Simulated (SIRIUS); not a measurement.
# CuPd (Skaergaardite) (Pm-3m) in SIRIUS: convergence with k mesh

Aim: find how far k mesh must go before the results for CuPd (Skaergaardite) settle, at PBE. This setting moves, with any that are tied to it; all else stays.

All numbers are computed with SIRIUS 7.12.0; they aren't measurements. Logs are shortened: lines on timing, memory, paths and dates and some standing lists are left out, and cuts for length are marked. The log counts tension as positive stress, the text compression.

## Step 1: Starting point

The structure is cubic, space group Pm-3m (No. 221). Conventional cell: a = 2.988 Å, b = 2.988 Å, c = 2.988 Å, α = 90.00°, β = 90.00°, γ = 90.00°. Pd (site symmetry m-3m) has 8 Cu at 2.59 Å as nearest neighbours. Around Cu (site symmetry m-3m) lie 8 Pd at 2.59 Å.

## Step 2: With k mesh 1 × 1 × 1

sirius.json

```json
{
  "control": {
    "processing_unit": "cpu",
    "std_evp_solver_name": "lapack",
    "gen_evp_solver_name": "lapack",
    "verbosity": 2,
    "print_forces": true,
    "ortho_rf": true,
    "use_second_variation": true,
    "rmt_max": 3.0,
    "num_bands_to_print": 24,
    "save_wf": true
  },
  "parameters": {
    "electronic_structure_method": "full_potential_lapwlo",
    "xc_functionals": ["XC_GGA_X_PBE", "XC_GGA_C_PBE"],
    "core_relativity": "dirac",
    "valence_relativity": "iora",
    "num_fv_states": 30,
    "smearing": "fermi_dirac",
    "smearing_width": 0.0018374661,
    "pw_cutoff": 20,
    "gk_cutoff": 3.78,
    "lmax_apw": 11,
    "lmax_rho": 8,
    "lmax_pot": 8,
    "num_mag_dims": 0,
    "auto_rmt": 0,
    "ngridk": [1, 1, 1],
    "shiftk": [0, 0, 0],
    "num_dft_iter": 80,
    "energy_tol": 1e-07,
    "density_tol": 1e-05,
    "use_symmetry": true
  },
  "settings": {"tol_ne": 1e-10},
  "iterative_solver": {"type": "exact"},
  "mixer": {"type": "anderson", "beta": 0.5, "max_history": 8},
  "unit_cell": {
    "lattice_vectors": [[5.6465016604, 0.0, 0.0], [0.0, 5.6465016604, 0.0], [0.0, 0.0, 5.6465016604]],
    "atom_types": ["Cu", "Pd"],
    "atom_files": {"Cu": "Cu.json", "Pd": "Pd.json"},
    "atoms": {"Cu": [[0.0, 0.0, 0.0]], "Pd": [[0.5, 0.5, 0.5]]}
  }
}
```

Cu.json

```json
{
  "name": "copper",
  "symbol": "Cu",
  "number": 29,
  "mass": 63.546,
  "rmin": 1e-06,
  "rmt": 2.33,
  "nrmt": 800,
  "rinf": 15.61,
  "core": "1s2s2p",
  "valence": [
    {"basis": [{"enu": 0.09, "dme": 0, "n": 0, "auto": 0}, {"enu": 0.09, "dme": 1, "n": 0, "auto": 0}]},
    {"l": 0, "n": 1, "basis": [{"enu": 0.19, "dme": 0, "n": 0, "auto": 0}]},
    {"l": 1, "n": 2, "basis": [{"enu": 0.19, "dme": 0, "n": 0, "auto": 0}]},
    {"l": 2, "n": 3, "basis": [{"enu": 0.19, "dme": 0, "n": 0, "auto": 0}]},
    {"l": 3, "n": 4, "basis": [{"enu": 0.19, "dme": 0, "n": 0, "auto": 0}]}
  ],
  "lo": [
    {"l": 0, "basis": [{"enu": 0.19, "dme": 0, "n": 0, "auto": 0}, {"enu": 0.19, "dme": 1, "n": 0, "auto": 0}]},
    {
      "l": 0,
      "basis": [{"enu": -3.8159, "dme": 0, "n": 3, "auto": 1}, {"enu": -3.8159, "dme": 1, "n": 3, "auto": 1}]
    },
    {
      "l": 0,
      "basis": [{"enu": -3.8159, "dme": 1, "n": 3, "auto": 1}, {"enu": 0.19, "dme": 0, "n": 0, "auto": 0}]
    },
    {"l": 0, "basis": [{"enu": 0.19, "dme": 0, "n": 0, "auto": 0}, {"enu": 3.1372, "dme": 0, "n": 0, "auto": 0}]},
    {"l": 1, "basis": [{"enu": 0.19, "dme": 0, "n": 0, "auto": 0}, {"enu": 0.19, "dme": 1, "n": 0, "auto": 0}]},
    {
      "l": 1,
      "basis": [{"enu": -2.2753, "dme": 0, "n": 3, "auto": 1}, {"enu": -2.2753, "dme": 1, "n": 3, "auto": 1}]
    },
    {
      "l": 1,
      "basis": [{"enu": -2.2753, "dme": 1, "n": 3, "auto": 1}, {"enu": 0.19, "dme": 0, "n": 0, "auto": 0}]
    },
    {"l": 1, "basis": [{"enu": 0.19, "dme": 0, "n": 0, "auto": 0}, {"enu": 3.5793, "dme": 0, "n": 0, "auto": 0}]},
    {"l": 2, "basis": [{"enu": 0.19, "dme": 0, "n": 0, "auto": 0}, {"enu": 0.19, "dme": 1, "n": 0, "auto": 0}]},
    {"l": 2, "basis": [{"enu": 0.19, "dme": 1, "n": 0, "auto": 0}, {"enu": 0.19, "dme": 2, "n": 0, "auto": 0}]},
    {"l": 2, "basis": [{"enu": 0.19, "dme": 0, "n": 0, "auto": 0}, {"enu": 3.0635, "dme": 0, "n": 0, "auto": 0}]},
    {"l": 3, "basis": [{"enu": 0.19, "dme": 0, "n": 0, "auto": 0}, {"enu": 0.19, "dme": 1, "n": 0, "auto": 0}]},
    {"l": 3, "basis": [{"enu": 0.19, "dme": 0, "n": 0, "auto": 0}, {"enu": 3.3951, "dme": 0, "n": 0, "auto": 0}]}
  ],
  "free_atom": [... radial grid and density of the free atom, the start of the SCF ...]
}
```

Pd.json

```json
{
  "name": "palladium",
  "symbol": "Pd",
  "number": 46,
  "mass": 106.42,
  "rmin": 1e-06,
  "rmt": 2.48,
  "nrmt": 800,
  "rinf": 14.72,
  "core": "1s2s2p3s3p3d",
  "valence": [
    {"basis": [{"enu": 0.09, "dme": 0, "n": 0, "auto": 0}, {"enu": 0.09, "dme": 1, "n": 0, "auto": 0}]},
    {"l": 0, "n": 1, "basis": [{"enu": 0.19, "dme": 0, "n": 0, "auto": 0}]},
    {"l": 1, "n": 2, "basis": [{"enu": 0.19, "dme": 0, "n": 0, "auto": 0}]},
    {"l": 2, "n": 3, "basis": [{"enu": 0.19, "dme": 0, "n": 0, "auto": 0}]},
    {"l": 3, "n": 4, "basis": [{"enu": 0.19, "dme": 0, "n": 0, "auto": 0}]}
  ],
  "lo": [
    {"l": 0, "basis": [{"enu": 0.19, "dme": 0, "n": 0, "auto": 0}, {"enu": 0.19, "dme": 1, "n": 0, "auto": 0}]},
    {"l": 0, "basis": [{"enu": -2.78, "dme": 0, "n": 4, "auto": 1}, {"enu": -2.78, "dme": 1, "n": 4, "auto": 1}]},
    {"l": 0, "basis": [{"enu": -2.78, "dme": 1, "n": 4, "auto": 1}, {"enu": 0.19, "dme": 0, "n": 0, "auto": 0}]},
    {"l": 0, "basis": [{"enu": 0.19, "dme": 0, "n": 0, "auto": 0}, {"enu": 2.7915, "dme": 0, "n": 0, "auto": 0}]},
    {"l": 1, "basis": [{"enu": 0.19, "dme": 0, "n": 0, "auto": 0}, {"enu": 0.19, "dme": 1, "n": 0, "auto": 0}]},
    {
      "l": 1,
      "basis": [{"enu": -1.5349, "dme": 0, "n": 4, "auto": 1}, {"enu": -1.5349, "dme": 1, "n": 4, "auto": 1}]
    },
    {
      "l": 1,
      "basis": [{"enu": -1.5349, "dme": 1, "n": 4, "auto": 1}, {"enu": 0.19, "dme": 0, "n": 0, "auto": 0}]
    },
    {"l": 1, "basis": [{"enu": 0.19, "dme": 0, "n": 0, "auto": 0}, {"enu": 3.1817, "dme": 0, "n": 0, "auto": 0}]},
    {"l": 2, "basis": [{"enu": 0.19, "dme": 0, "n": 0, "auto": 0}, {"enu": 0.19, "dme": 1, "n": 0, "auto": 0}]},
    {"l": 2, "basis": [{"enu": 0.19, "dme": 1, "n": 0, "auto": 0}, {"enu": 0.19, "dme": 2, "n": 0, "auto": 0}]},
    {"l": 2, "basis": [{"enu": 0.19, "dme": 0, "n": 0, "auto": 0}, {"enu": 2.7264, "dme": 0, "n": 0, "auto": 0}]},
    {"l": 3, "basis": [{"enu": 0.19, "dme": 0, "n": 0, "auto": 0}, {"enu": 0.19, "dme": 1, "n": 0, "auto": 0}]},
    {"l": 3, "basis": [{"enu": 0.19, "dme": 0, "n": 0, "auto": 0}, {"enu": 3.0191, "dme": 0, "n": 0, "auto": 0}]}
  ],
  "free_atom": [... radial grid and density of the free atom, the start of the SCF ...]
}
```

sirius_start.json

```json
{
  "control": {
    "processing_unit": "cpu",
    "std_evp_solver_name": "lapack",
    "gen_evp_solver_name": "lapack",
    "verbosity": 1,
    "print_forces": false,
    "ortho_rf": true,
    "use_second_variation": true,
    "rmt_max": 3.0,
    "num_bands_to_print": 24,
    "save_wf": false
  },
  "parameters": {
    "electronic_structure_method": "full_potential_lapwlo",
    "xc_functionals": ["XC_LDA_X", "XC_LDA_C_PW"],
    "core_relativity": "dirac",
    "valence_relativity": "iora",
    "num_fv_states": 30,
    "smearing": "fermi_dirac",
    "smearing_width": 0.0055123983,
    "pw_cutoff": 20,
    "gk_cutoff": 3.02,
    "lmax_apw": 11,
    "lmax_rho": 8,
    "lmax_pot": 8,
    "num_mag_dims": 0,
    "auto_rmt": 0,
    "ngridk": [1, 1, 1],
    "shiftk": [0, 0, 0],
    "num_dft_iter": 30,
    "energy_tol": 0.01,
    "density_tol": 0.05,
    "use_symmetry": true
  },
  "settings": {"tol_ne": 1e-10},
  "iterative_solver": {"type": "exact"},
  "mixer": {"type": "anderson", "beta": 0.5, "max_history": 8},
  "unit_cell": {
    "lattice_vectors": [[5.6465016604, 0.0, 0.0], [0.0, 5.6465016604, 0.0], [0.0, 0.0, 5.6465016604]],
    "atom_types": ["Cu", "Pd"],
    "atom_files": {"Cu": "Cu.json", "Pd": "Pd.json"},
    "atoms": {"Cu": [[0.0, 0.0, 0.0]], "Pd": [[0.5, 0.5, 0.5]]}
  }
}
```

Potentials or basis: all-electron FP-LAPW, apw+lo standard.

Command:

```
$ OMP_NUM_THREADS=1 sirius.scf --input=sirius_start.json --output=start.json
$ OMP_NUM_THREADS=1 sirius.scf --input=sirius.json --output=output.json --task=1
```

What it wrote:

```text
[info] SIRIUS version : 7.12.0
[info] number of MPI ranks           : 1
[info] MPI grid                      : 1 1
[info] maximum number of OMP threads : 1
[fft] FFT context for density and potential
[fft] =====================================
[fft]   plane wave cutoff                     : 20
[fft]   grid size                             : 40 40 40   total : 64000
[fft]   grid limits                           : -19 20   -19 20   -19 20
[fft]   number of G-vectors within the cutoff : 24303
[fft]   number of G-shells                    : 672
[fft] FFT context for coarse grid
[fft] =====================================
[fft]   plane wave cutoff                     : 7.56
[fft]   grid size                             : 16 16 16   total : 4096
[fft]   grid limits                           : -7 8   -7 8   -7 8
[fft]   number of G-vectors within the cutoff : 1357
[fft]   number of G-shells                    : 55
[unit cell] lattice vectors
[unit cell]   a1 :       5.6465016604      0.0000000000      0.0000000000
[unit cell]   a2 :       0.0000000000      5.6465016604      0.0000000000
[unit cell]   a3 :       0.0000000000      0.0000000000      5.6465016604
[unit cell] reciprocal lattice vectors
[unit cell]   b1 :       1.1127571876      0.0000000000      0.0000000000
[unit cell]   b2 :       0.0000000000      1.1127571876      0.0000000000
[unit cell]   b3 :       0.0000000000      0.0000000000      1.1127571876
[unit cell] unit cell volume :       180.02730516 [a.u.^3]
[unit cell] 1/sqrt(omega)    :         0.07452995
[unit cell] MT volume        :       116.87700241 (64.92%)
[unit cell] IT volume        :        63.15030275 (35.08%)
[unit cell] number of atom types : 2
[unit cell] type id : 0 symbol : Cu mt_radius :   2.330000 num_atoms : 1
[unit cell] type id : 1 symbol : Pd mt_radius :   2.480000 num_atoms : 1
[unit cell] total number of atoms : 2
[unit cell] number of symmetry classes : 2
[unit cell] atom id  type id  class id             position                      vector_field
[unit cell] ------------------------------------------------------------------------------------------
[unit cell]      0        0        0      0.00000   0.00000   0.00000      0.00000   0.00000   0.00000
[unit cell]      1        1        1      0.50000   0.50000   0.50000      0.00000   0.00000   0.00000
[unit cell] atom id         position (Cartesian, a.u.)
[... 321 lines left out ...]
[diagonalize] ik:    0   -3.844753   -2.757307   -2.279412   -2.279412   -2.279412   -1.500718   -1.500718   -1.500718   -0.028891    0.107558    0.107558    0.180452    0.180452    0.180452    0.234017    0.234017    0.286525    0.286525    0.286525    0.588333    0.588333    0.588333    0.851816    0.851816
[generate_core_charge_density] atom class : 0
[generate_core_charge_density]   n,l,k : 1 0 1  energy :        -324.85856221
[generate_core_charge_density]   n,l,k : 2 0 1  energy :         -38.67500289
[generate_core_charge_density]   n,l,k : 2 1 1  energy :         -33.83599413
[generate_core_charge_density]   n,l,k : 2 1 2  energy :         -33.08254433
[generate_core_charge_density] atom class : 1
[generate_core_charge_density]   n,l,k : 1 0 1  energy :        -887.24550863
[generate_core_charge_density]   n,l,k : 2 0 1  energy :        -129.18192925
[generate_core_charge_density]   n,l,k : 2 1 1  energy :        -119.79474891
[generate_core_charge_density]   n,l,k : 2 1 2  energy :        -113.93620659
[generate_core_charge_density]   n,l,k : 3 0 1  energy :         -22.97731437
[generate_core_charge_density]   n,l,k : 3 1 1  energy :         -19.27261785
[generate_core_charge_density]   n,l,k : 3 1 2  energy :         -18.25153101
[generate_core_charge_density]   n,l,k : 3 2 2  energy :         -11.69350886
[generate_core_charge_density]   n,l,k : 3 2 3  energy :         -11.48992466
[find] Total energy                   :   -6702.23733900 (Ha),  -13404.47467801 (Ry)
[find] iteration : 1, RMS (target) : 1.8898e-01 (1.0000e-05) , energy difference (target) : 7.9777e-03 (1.0000e-07)
[... 25 lines left out ...]
[find] valence_eval_sum               :     -31.37819706
[find] core_eval_sum                  :   -3928.09435941
[find] kinetic energy                 :    6953.78808788
[find] enuc                           :   -8125.50241875
[find] <rho|V^{XC}>                   :    -276.22158427
[find] <rho|E^{XC}>                   :    -212.01290752
[find] <mag|B^{XC}>                   :       0.00000000
[find] <rho|V^{H}>                    :  -10637.03906006
[find] smearing (-TS)                 :      -0.00496735
[find] SCF correction                 :      -0.00001566
[find] Total energy                   :   -6702.24678408 (Ha),  -13404.49356816 (Ry)
[find] Free energy (E-TS)             :   -6702.25175143 (Ha),  -13404.50350285 (Ry)
[find] band gap (eV)                  :       0.00000000
[find] Efermi                         :       0.30257183
[find] iteration : 9, RMS (target) : 3.5672e-06 (1.0000e-05) , energy difference (target) : 1.3794e-08 (1.0000e-07)
[find] converged after 10 SCF iterations!
[find] Charges and magnetic moments
[find] --------------------------------------------------------------------------------
[find] atom      charge    core leakage
[find] --------------------------------------------------------------------------------
[find]    0   28.086315    1.255633e-14
[find]    1   45.043811    1.273819e-08
[find] total core leakage    : 1.27381994e-08
[find] interstitial charge   : 1.869872
[find] total charge          : 74.999997
[find] Energy
[find] --------------------------------------------------------------------------------
[find] valence_eval_sum               :     -31.37819706
[find] core_eval_sum                  :   -3928.09435941
[find] kinetic energy                 :    6953.78808788
[find] enuc                           :   -8125.50241875
[find] <rho|V^{XC}>                   :    -276.22158427
[find] <rho|E^{XC}>                   :    -212.01290752
[find] <mag|B^{XC}>                   :       0.00000000
[find] <rho|V^{H}>                    :  -10637.03906006
[find] smearing (-TS)                 :      -0.00496735
[find] SCF correction                 :      -0.00001566
[find] Total energy                   :   -6702.24678408 (Ha),  -13404.49356816 (Ry)
[find] Free energy (E-TS)             :   -6702.25175143 (Ha),  -13404.50350285 (Ry)
[find] band gap (eV)                  :       0.00000000
[find] Efermi                         :       0.30257183
[ground_state]
[ground_state] ==== total Forces in Ha/bohr =====
[ground_state] atom:    0, force:       0.0000000      0.0000000      0.0000000
[ground_state] atom:    1, force:       0.0000000      0.0000000      0.0000000
[ground_state] ==== contribution from density =====
[ground_state] atom:    0, force:       0.0000000      0.0000000      0.0000000
[ground_state] atom:    1, force:       0.0000000      0.0000000      0.0000000
[ground_state] ==== contribution from Hartree potential =====
[ground_state] atom:    0, force:       0.0000000      0.0000000      0.0000000
[ground_state] atom:    1, force:       0.0000000      0.0000000      0.0000000
[ground_state] ==== contribution from IBS =====
[ground_state] atom:    0, force:       0.0000000      0.0000000      0.0000000
[ground_state] atom:    1, force:       0.0000000      0.0000000      0.0000000
```

Run time: 34 s. Hardware: 1 thread of Arm Neoverse V2, shared host; peak memory 0.33 GiB.

Results:

* Free energy: -182377.5611 eV
* Band gap on the k mesh: none (metal or under the smearing width)
* All electrons inside the program's atomic spheres: Pd 45.04; Cu 28.09 (radii Cu 2.33, Pd 2.48 bohr)

## Step 3: With k mesh 3 × 3 × 3

Changes to sirius.json since step 2:

```diff
@@ -28,3 +28,3 @@
     "auto_rmt": 0,
-    "ngridk": [1, 1, 1],
+    "ngridk": [3, 3, 3],
     "shiftk": [0, 0, 0],
```

Cu.json is that of step 2.

Pd.json is that of step 2.

sirius_start.json is that of step 2.

Potentials or basis: all-electron FP-LAPW, apw+lo standard.

Command:

```
$ OMP_NUM_THREADS=1 sirius.scf --input=sirius_start.json --output=start.json
$ OMP_NUM_THREADS=1 sirius.scf --input=sirius.json --output=output.json --task=1
```

Wall time 36 s (1 thread of Arm Neoverse V2, shared host); peak memory 0.34 GiB.

What came out:

```yaml
Free_energy: -182373.4160 eV
Band_gap_on_the_k_mesh: none (metal or under the smearing width)
All_electrons_inside_the_program's_atomic_spheres: Pd 44.87; Cu 28.10 (radii Cu 2.33, Pd 2.48 bohr)
```

[end of part 1 of 3]
